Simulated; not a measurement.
# PdRh: single point with PBE

PdRh:

```xyz
2
Lattice="1.3792 0.7963 4.4952 -1.3792 0.7963 4.4952 0.0000 -1.5926 4.4952" Properties=species:S:1:pos:R:3 pbc="T T T"
Pd    0.0116    0.0202   -0.0216
Rh    0.0424    0.0130    6.7517
```

The cell comes from a database or a generator and needn't be the stable form of this composition.

The cell isn't the ideal one: atoms moved at random, drawn with an rms of 0.05 Å.

* Program: an electronic-structure code
* Task: single point
* Functional: PBE
* Potentials or basis: built-in PAW
* Cutoff: 420 eV (not typed: the program's choice for these potentials)
* k mesh: 11 × 11 × 11
* Occupations: fermi-dirac, width 0.05 eV
* Spin: no spin polarisation

```yaml
Pressure: -1.9 GPa
Largest_force: 0.307 eV/Å
Band_gap_on_the_k_mesh: none (metal or under the smearing width)
```

Forces in eV/Å, atoms in the order of the input:
```
Pd   0.089 -0.021  0.293
Rh  -0.089  0.021 -0.293
```

Stress tensor (GPa, compression positive):
```
-2.28 -0.05  0.10
-0.05 -2.31 -0.05
 0.10 -0.05 -1.10
```

Levels at points of the mesh, in eV from the Fermi level:
```
           k point  band 13  band 14  band 15  band 16  band 17  band 18  band 19  band 20  band 21  band 22
(0.00, 0.00, 0.00)    -2.84    -2.79    -2.79    -1.17    -1.16     0.26     0.27     0.86     7.55    15.72
```

Wall time 13 s on 2 threads of Arm Neoverse V2 (shared host), peak memory 0.65 GiB.
